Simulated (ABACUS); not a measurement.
Wanted: the native input for an ABACUS 3.10.1 run.

```yaml
Task: single point
Functional: PBE
Potentials_or_basis: PseudoDojo NC SR 0.4.1 PBE standard
Cutoff: 1361 eV
Density_cutoff: 5442 eV
Basis: DZP LCAO (the cutoffs set its grid)
k_mesh: 8 × 8 × 8
Occupations: fermi-dirac, width 0.05 eV
Spin: no spin polarisation
Orbital_files: Se Se_confined-atom_7au_2s2p2d.orb, Mg Mg_confined-atom_8au_3s2p1d.orb
Radial_cutoff_of_the_potentials_pseudo_rcut: 10 bohr
SCF_threshold_on_the_density: 1e-07
Max_SCF_steps: 100
Eigensolver: genelpa
Mixing: broyden
Mixing_share: 0.7
Symmetry_key: 1
Bands: 17
```

The system is MgSe.

```
CELL_PARAMETERS angstrom
0.00000 2.72550 2.72550
2.72550 0.00000 2.72550
2.72550 2.72550 0.00000
ATOMIC_POSITIONS crystal
Se 0.48691 0.50455 0.49757
Mg 0.00322 0.99083 0.99151
```

The cell isn't the ideal one: atoms moved at random, drawn with an rms of 0.05 Å.

These files were run (other wordings do the same):

INPUT

```
INPUT_PARAMETERS
suffix              MgSe
calculation         scf
basis_type          lcao
pseudo_dir          ./
orbital_dir         ./
symmetry            1
dft_functional      pbe
ecutwfc             100
pseudo_rcut         10
nspin               1
nbands              17
ks_solver           genelpa
smearing_method     fd
smearing_sigma      0.00367493
scf_thr             1e-07
scf_nmax            100
mixing_type         broyden
mixing_beta         0.7
cal_force           1
cal_stress          1
out_mul             1
out_chg             1
out_pot             2
out_elf             1
```

STRU

```
ATOMIC_SPECIES
Se 78.9710 Se.upf
Mg 24.3050 Mg.upf

NUMERICAL_ORBITAL
Se_confined-atom_7au_2s2p2d.orb
Mg_confined-atom_8au_3s2p1d.orb

LATTICE_CONSTANT
1.8897261246

LATTICE_VECTORS
0.0000000000 2.7255000000 2.7255000000
2.7255000000 0.0000000000 2.7255000000
2.7255000000 2.7255000000 0.0000000000

ATOMIC_POSITIONS
Direct

Se
0.0
1
0.4869070000 0.5045460000 0.4975680000 1 1 1

Mg
0.0
1
0.0032170000 -0.0091710000 -0.0084890000 1 1 1
```

KPT

```
K_POINTS
0
Gamma
8 8 8 0 0 0
```

Potentials or basis: PseudoDojo NC SR 0.4.1 PBE standard, DZP LCAO (the cutoffs set its grid).

Run with:

```sh
$ OMP_NUM_THREADS=1 mpirun -np 4 abacus > log
```

Results of the run:

```json
{
 "Pressure": "3.1 GPa",
 "Largest force": "0.172 eV/Å",
 "Band gap on the k mesh": "1.73 eV, indirect (least direct gap 2.59 eV)",
 "Mulliken charges": "Se -0.95; Mg +0.95 e"
}
```

Caveat: the atomic orbitals were generated for these runs and aren't a published set; Mulliken charges move with the basis; the basis of atomic orbitals isn't converged, which shifts pressures, moduli and gaps.

Run time: 6.5 s on 4 MPI ranks on AMD EPYC 7B13 (Zen 3), on a shared host, peak memory 0.52 GiB a rank.
